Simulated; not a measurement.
How much do the gradients of Li2Si2O5 depend on the method?

Cell: a Materials Project structure (computed, not necessarily an observed phase), taken as it stands.

```xyz
18
Lattice="2.8954 -7.3068 0.0000 2.8954 7.3068 0.0000 0.0000 0.0000 4.7695" Properties=species:S:1:pos:R:3 pbc="T T T"
Li    4.9145    0.8355    1.9339
Li    4.9145   -0.8355    4.3186
Li    0.8763    0.8355    4.3186
Li    0.8763   -0.8355    1.9339
Si    3.7969    2.1565    4.3184
Si    1.9938   -2.1565    4.3184
Si    1.9938    2.1565    1.9336
Si    3.7969   -2.1565    1.9336
O     0.9742    1.0361    2.3944
O     0.9742   -1.0361    0.0096
O     1.4477    3.6534    2.2113
O     4.8166   -1.0361    2.3944
O     1.4477   -3.6534    4.5961
O     3.4438   -2.0078    0.3288
O     3.4438    2.0078    2.7136
O     2.3470   -2.0078    2.7136
O     2.3470    2.0078    0.3288
O     4.8166    1.0361    0.0096
```

Atom numbers follow the list; atoms alike are taken as one site, whose name carries the number of the first.

First run. The numbers come from a DFT calculation (PBE, plane waves and PAW, scalar-relativistic, 420 eV cutoff, Γ-centred 5×5×5 k-points, Fermi–Dirac smearing 0.02 eV).

| site | atom | V_zz (10²¹ V/m²) | η |
| --- | --- | --- | --- |
| Li | 1 | 0.11 | 0.22 |
| Si | 5 | -3.60 | 0.23 |
| O9 | 9 | 4.56 | 0.19 |
| O11 | 11 | 9.68 | 0.12 |
| O14 | 14 | 7.87 | 0.63 |

Second run. The same atoms and settings, except that the functional is r2SCAN and the cutoff is 500 eV.

Task: What does the second run give?

Result: 

| site | atom | V_zz | η | change of V_zz |
| --- | --- | --- | --- | --- |
| Li | 1 | 0.11 | 0.22 | 0.00 |
| Si | 5 | -3.64 | 0.23 | -0.04 |
| O9 | 9 | 4.39 | 0.15 | -0.17 |
| O11 | 11 | 9.54 | 0.12 | -0.14 |
| O14 | 14 | 7.80 | 0.62 | -0.07 |

The largest change of V_zz is on O9, from 4.56 to 4.39. In per cent, |V_zz| changes by +1 on Si, -4 to -1 on O (all sites that start above 0.5).

With these PAW files V_zz is typically within 2 to 3 % of all-electron values, but misses above 10 % occur on Li.
For the first run: At this cell the principal stresses reach 5 GPa in size with PBE, which can matter for small gradients. The largest force is 0.4 eV/Å, so the atoms aren't at the calculated equilibrium and relaxing them would move these values.

Time and hardware: of two timed runs behind this (inputs of 18 atoms), the shorter needed 55 s of wall time and the longer 1.7 min, on one thread of Arm Neoverse V1. Launch command: `dft run input.yaml --threads 1 --pin off --max-ram 2560MiB --backend cpu --events-out ev --progress --plain --runs-dir out`. The hosts were shared, so the times are rough. The program was a development build.
